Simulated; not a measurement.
# Relativistic treatment of CdAg

```xyz
2
Lattice="3.3300 0.0000 0.0000 0.0000 3.3300 0.0000 0.0000 0.0000 3.3300" Properties=species:S:1:pos:R:3 pbc="T T T"
Cd    1.6650    1.6650    1.6650
Ag    0.0000    0.0000    0.0000
```

Atom numbers follow the list: Cd1, Ag2.

The cell is COD entry 9008796, as deposited and not checked against the literature; nothing was relaxed.

One fixed cell is solved with PBE by PAW with the default files under different relativistic treatments. Pressure is positive in compression.

Numerical set-up: a Γ-centred 10×10×10 k mesh, Fermi–Dirac smearing of 0.03 eV, cutoff 420 eV, no spin polarisation.

Q: Order the settings by the pressure that they give at this fixed cell, lowest first.
A. scalar-relativistic
B. with spin–orbit coupling

A: B (4.11 GPa), A (4.26 GPa).

```json
{"setting": "scalar-relativistic", "P (GPa)": "4.26", "lowest level at Γ above −25 eV, from the valence-band top or, without a gap, the Fermi level (eV)": "-9.50"}
{"setting": "with spin–orbit coupling", "P (GPa)": "4.11", "lowest level at Γ above −25 eV, from the valence-band top or, without a gap, the Fermi level (eV)": "-9.63"}
```

Run times: of two timed runs behind this (inputs of 2 atoms), the shorter took 17 s of wall time and the longer 76 s, on one thread (processor not recorded). The program was a development build.
